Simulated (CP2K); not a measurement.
The system is MnBr2.

```
CELL_PARAMETERS angstrom
3.82000 0.00000 0.00000
-1.91000 3.30822 0.00000
0.00000 0.00000 6.19000
ATOMIC_POSITIONS crystal
Br 0.66667 0.33333 0.75000
Br 0.33333 0.66667 0.25000
Mn 0.00000 0.00000 0.00000
```

```yaml
Program: CP2K 2026.2
Task: single point
Functional: PBEsol
Potentials_or_basis: POTENTIAL_UZH Br GTH-PBE-q7; GTH_POTENTIALS Mn GTH-PBE-q15; TZVP-MOLOPT-PBE-GTH, TZVP-MOLOPT-SR-GTH basis
Density_cutoff: 6803 eV
k_mesh: 8 × 8 × 5
Occupations: fermi-dirac, width 0.05 eV
Spin: collinear spin, ferromagnetic start
Starting_moments: "[0.0, 0.0, 4.0] μB"
```

On this cell: pressure -1.0 GPa; largest force 0.306 eV/Å; net moment 5.00 μB per cell; site moments Br +0.11; Mn +4.79 μB.

The same run follows on a disturbed copy (atoms moved at random, drawn with an rms of 0.05 Å):

```
Br Mn
1.0
     3.82000    0.00000    0.00000
    -1.91000    3.30822    0.00000
     0.00000    0.00000    6.19000
Br Mn
2 1
Direct
  0.66800 0.34008 0.75358
  0.34828 0.68237 0.24341
  0.99953 0.99241 0.99940
```

Question: What does the disturbed cell give?

Answer: The energy moves by -2.5 meV/atom; pressure -0.2 GPa; largest force 0.150 eV/Å; net moment 5.00 μB per cell; site moments Br +0.11; Mn +4.78 μB.

Forces on the atoms (eV/Å):
```
Br   0.036 -0.050  0.112
Br  -0.039 -0.102 -0.064
Mn   0.010  0.137 -0.059
```

Stress tensor (GPa, compression positive):
```
-0.29  0.01 -0.20
 0.01 -0.30 -0.13
-0.20 -0.13  0.06
```

The forces don't sum to zero, so they hold noise of the program's grid.

Caveats: the potentials were made for another functional, which shifts forces and pressure; the cell's inner coordinates are idealised or old, which leaves forces on the atoms; the basis of atomic orbitals isn't converged, which shifts pressures, moduli and gaps; this functional lacks dispersion, which binds the layers, so the pressure and a relaxed spacing across them are unreliable (some runs).

Timing: of two timed runs behind this (PBEsol single point; inputs of 3 atoms), the shorter took 43 s of wall time and the longer 66 s, on one thread of Arm Neoverse V2. Launch command: `OMP_NUM_THREADS=1 cp2k.psmp -i mnbr2_scf.inp -o mnbr2_scf.out`. The hosts were shared, so the times are rough.
